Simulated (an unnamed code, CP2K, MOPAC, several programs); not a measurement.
Energy against volume for BaIn2Te4 (I422) from a database of computed structures, at fixed shape and fractional coordinates, computed by several methods (PBE and r2SCAN, where shown, with plane waves in the unnamed code); the cell shown is that of r2SCAN. With free coordinates or axes held, a curve is too stiff, and on another method's shape its minimum isn't the method's own volume. Space group I422 (No. 97), tetragonal; a = 8.682 Å, c = 7.170 Å in the conventional setting, 38.61 Å³ an atom. Ba is surrounded by 8 Te at 3.66 Å; In is surrounded by 4 Te at 2.82 Å; Te is surrounded by 2 In at 2.82 Å and 2 Ba at 3.66 Å. No spin polarisation and no zero-point or thermal motion. Energies count from each curve's lowest point; fits are third-order Birch-Murnaghan.

```yaml
crystal:
  lattice:
    - [-4.34108, 4.34108, 3.58510]
    - [4.34108, -4.34108, 3.58510]
    - [4.34108, 4.34108, -3.58510]
  atoms:
    - { symbol: Ba, position: [0.00000, 0.00000, 0.00000] }
    - { symbol: In, position: [0.50000, 0.00000, 0.50000] }
    - { symbol: In, position: [0.00000, 0.50000, 0.50000] }
    - { symbol: Te, position: [0.92742, 0.07258, 0.50000] }
    - { symbol: Te, position: [0.07258, 0.57258, 0.14517] }
    - { symbol: Te, position: [0.42742, 0.92742, 0.85483] }
    - { symbol: Te, position: [0.57258, 0.42742, 0.50000] }
```

r2SCAN, on the shape of its own relaxed cell:
```tsv
V (Å³/atom)	E (meV/atom)
36.290	18.42
37.448	4.33
38.606	0.00
39.765	3.93
40.923	14.82
```
V₀ = 38.60 Å³ an atom and B₀ = 38 GPa.

PBE, on the shape of its own relaxed cell:

| V (Å³/atom) | E (meV/atom) |
| --- | --- |
| 36.648 | 16.31 |
| 37.818 | 3.74 |
| 38.987 | 0.00 |
| 40.157 | 3.68 |
| 41.326 | 13.61 |

V₀ = 38.96 Å³ an atom and B₀ = 34 GPa.

light PBE (260 eV, its own mesh), on the shape of the cell shown:

| V (Å³/atom) | E (meV/atom) |
| --- | --- |
| 35.518 | 65.26 |
| 37.062 | 7.48 |
| 38.606 | 0.00 |
| 40.151 | 15.86 |
| 41.695 | 16.35 |
| 43.239 | 20.42 |

The points scatter about a smooth fit, as a low cutoff and a light mesh can make them, so no fit is quoted.

PBE/SZV (CP2K), on the shape of the cell shown:
```tsv
V (Å³/atom)	E (meV/atom)
33.974	316.01
36.290	160.22
38.606	65.89
40.923	16.48
43.239	0.00
```
The lowest point is an end point, so the minimum isn't bracketed.

PM7 (MOPAC), on the shape of the cell shown, as a cluster of 28 atoms at the zone centre:
```tsv
V (Å³/atom)	E (meV/atom)
33.974	66.46
36.290	0.00
38.606	28.11
40.923	119.70
43.239	256.25
```
V₀ = 36.64 Å³ an atom and B₀ = 96 GPa.

Wall-clock times, where recorded: PBE single point in the unnamed code (11 runs, 7 atoms), 1.3 to 11 s each on 2 threads; r2SCAN single point in the unnamed code (5 runs, 7 atoms), 20 to 25 s each on 2 threads. They ran on Arm Neoverse V1. The times give a sense of scale, and aren't a controlled comparison. The hosts were shared, and the unnamed code was a development build.
